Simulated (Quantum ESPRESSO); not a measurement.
Cu3N, 4 atoms in the cell. Symmetry: Pm-3m, No. 221, cubic system. Conventional cell: a = 3.807 Å, b = 3.807 Å, c = 3.807 Å, α = 90.00°, β = 90.00°, γ = 90.00°. Around Cu (site symmetry 4/mmm) lie 2 N at 1.90 Å. N (site symmetry m-3m) is surrounded by 6 Cu at 1.90 Å. 

| Item | Value |
| --- | --- |
| Program | Quantum ESPRESSO 7.5 |
| Task | single point |
| Functional | PBE |
| Potentials or basis | SG15 PBE 1.2 |
| Cutoff | 1197 eV |
| Density cutoff | 4789 eV |
| k mesh | 3 × 3 × 3 |
| Occupations | fermi-dirac, width 0.05 eV |
| Spin | no spin polarisation |
| Mixing beta | 0.5 |
| Most SCF iterations | 120 |
| SCF threshold | 8e-10 Ry |

Potentials or basis: SG15 PBE 1.2.

The run is started by

```console
$ OMP_NUM_THREADS=1 mpirun -n 2 pw.x -nk 2 -in pw.in > pw.out
```

Hardware: 2 MPI ranks on Arm Neoverse N1, on a shared host.

How long does it take, and how much memory?

Run time: 19 s on 2 MPI ranks on Arm Neoverse N1, on a shared host, peak memory 0.18 GiB a rank. Counts: scf iterations 10, k pools 2, bands 42, k points 4, g dense 41755.
